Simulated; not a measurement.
input.yaml

```yaml
crystal:
  lattice:
    - [3.9502839488, 0.0, 0.0]
    - [0.0, 3.9502839488, 0.0]
    - [0.0, 0.0, 5.5866697853]
  atoms:
    - { symbol: Zn, position: [0.5, 0.0, 0.763067154] }
    - { symbol: Zn, position: [0.0, 0.5, 0.236932846] }
    - { symbol: Se, position: [0.0, 0.0, 0.5] }
    - { symbol: S, position: [0.5, 0.5, 0.0] }
basis:
  ecutwfc: 420
kpoints:
  mp_grid: { grid: [8, 8, 6] }
hamiltonian:
  xc: pbe
scf:
  occupations: { method: gaussian, width: 0.02 }
  n_extra_bands: 16
output:
  forces: false
  stress: false
  eigenvalues: true
  optics: { e_range: [0, 14], sigma: 0.1, nscf_kmesh: { grid: [12, 12, 9] } }
checkpoint:
  read: start.run
  write: ck
  compress: false
  write_wavefunctions: false
  write_every: 100000
```

Run as
```bash
dft run input.yaml --threads 1 --pin off --max-ram 2560MiB --backend cpu --events-out ev --progress --plain --runs-dir out
```

The calculation used DFT PBE, scalar-relativistic, plane waves, PAW.

From the run's log, abridged (final results; tables in files aren't shown):

```
SCF 1 converged in 6 iterations: F = -13012.230558 eV  dr2 = 1.52e-12
SCF converged after 6 iterations
Free energy (F): -13012.230558 eV
Harris-Foulkes:  -13012.230558 eV  (|F-HF|=1.82e-12)
Internal energy: -13012.230558 eV  (E = F + TS)
E sigma→0 (E₀):  -13012.230558 eV
Fermi energy:    6.763731 eV
--- Per-component energies (eV) ---
  E_band       = -390.006538
  E_kinetic    = 487.100886
  E_local      = -6650.990551  (includes V_loc(G=0)·N_el)
  E_nonlocal   = 661.539451
  E_hartree    = 2991.348607
  E_xc         = -475.133326
  E_vxc        = -288.812155  (∫ρ·V_xc dr)
  E_paw        = -6168.460347  (= ΣΔE_a)
  E_vpaw       = -581.540102  (= ΣTr[D̂ρ^β])
  E_aug_tail   = -0.001312  (compensation charges beyond the density's cutoff)
  E_ewald      = -3857.633967
  E_smearing   =  0.000000  (= −TS)
--- Band table (eV; the first three rows and the last of 60) ---
  k-point 0: bands = ["-40.6104", "-40.6104", "-40.6100", "-40.5991", "-40.5949", "-7.0500", "-5.9686", "-0.3941", "-0.3801", "-0.3801", "-0.3285", "-0.0958", "-0.0958", "0.0252", "0.0262", "0.0852", "0.2202", "1.4227", "3.8153", "3.8153", "5.9536", "6.0219", "6.0219", "7.5054", "9.2531", "9.7040", "12.0804", "12.0804", "12.1051", "16.6256", "16.6461", "17.3084", "17.3084", "17.3238", "17.4619", "19.6673", "19.7072", "19.7072", "19.8596"]
  k-point 1: bands = ["-40.6104", "-40.6104", "-40.6100", "-40.5991", "-40.5949", "-6.9877", "-6.0538", "-0.3984", "-0.3664", "-0.3664", "-0.3361", "-0.1185", "-0.1185", "0.0177", "0.0296", "0.0817", "0.1331", "1.7207", "3.9225", "3.9225", "5.2844", "5.8430", "5.8430", "8.2251", "9.3830", "9.8205", "11.7426", "12.3660", "12.3660", "16.0595", "16.4435", "16.6075", "16.6075", "17.2672", "17.3914", "19.6333", "19.9198", "19.9198", "20.1484"]
  k-point 2: bands = ["-40.6104", "-40.6104", "-40.6099", "-40.5991", "-40.5949", "-6.8116", "-6.2752", "-0.4078", "-0.3560", "-0.3286", "-0.3286", "-0.1740", "-0.1740", "-0.0059", "0.0384", "0.0413", "0.0730", "2.4057", "4.2074", "4.2074", "4.2588", "5.4269", "5.4269", "9.2728", "9.7944", "10.0644", "11.0309", "13.1211", "13.1211", "14.9884", "15.0952", "15.3780", "15.3780", "17.5598", "18.6837", "19.1977", "20.6534", "20.6534", "20.7676"]
  k-point 59: bands = ["-40.6105", "-40.6105", "-40.6098", "-40.5985", "-40.5950", "-5.9932", "-5.9278", "-0.2618", "-0.2618", "-0.1739", "-0.1198", "-0.0050", "-0.0050", "-0.0040", "-0.0040", "0.3420", "0.3553", "1.4529", "1.4529", "3.2856", "3.3485", "3.3485", "3.4889", "11.5185", "11.5910", "11.5910", "11.5954", "13.2938", "13.3578", "13.9571", "13.9571", "17.7115", "17.7115", "18.7367", "19.8332", "20.4102", "20.4102", "20.6334", "21.5019"]
```

The run converged.

Time: 3.9 min on 1 thread of Arm Neoverse V1, with other jobs on the host, peak memory 1.6 GiB.

The run starts from the saved density of an earlier one, so iterations and time are fewer than from atoms.